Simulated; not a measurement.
**AgAu: a sublattice moved along a line**

The calculation used an electronic-structure code, DFT LDA, scalar-relativistic, plane waves, PAW. The runs took a 420 eV cutoff, a Γ-centred 18×18×10 mesh and Gaussian smearing (0.15 eV). Spin–orbit coupling is left out, which can shift energies with elements as heavy as these. No spin polarisation. Energies are free energies at this smearing, counted from the undisturbed cell; pressure is positive in compression.

Reference structure (as given, not relaxed at this level; it stands at -9.6 GPa, and it needn't be the usual structure):

```xyz
2
Lattice="2.9352 0.0000 0.0000 -1.4676 2.5419 0.0000 0.0000 0.0000 4.6969" Properties=species:S:1:pos:R:3 pbc="T T T"
Ag    2.9352    0.0000    2.3485
Au    1.4676    0.8473    0.0000
```

Every Au atom is moved by x along the Cartesian unit vector (0.000, 1.000, 0.000); the cell and all other atoms stay fixed. The cell is metallic on the mesh throughout. At -10 GPa the given cell is far from its own equilibrium, so these figures belong to a strongly strained crystal.

| x (Å) | ΔE (meV/cell) | force along x on the moved atoms (eV/Å) | pressure (GPa) |
| --- | --- | --- | --- |
| -0.1000 | 3.8 | 0.07 | -9.5 |
| -0.0500 | ? | 0.04 | ? |
| 0.0000 | 0.0 | 0.00 | -9.6 |
| 0.0250 | 0.3 | -0.02 | -9.6 |
| 0.0750 | 2.6 | -0.07 | -9.5 |

Question: Give the withheld values.

Answer: ΔE (meV/cell) at x (Å) = -0.0500: 1.0; pressure (GPa) at x (Å) = -0.0500: -9.5.

Time and hardware: 5 of the runs behind this (LDA single point; inputs of 2 atoms) needed 15 to 39 s of wall time each (median 38 s), on one thread (processor not recorded). Launch command: `dft run input.yaml --threads 1 --pin off --max-ram 1228MiB --backend cpu --events-out ev --progress --plain --runs-dir out`. The program was a development build.
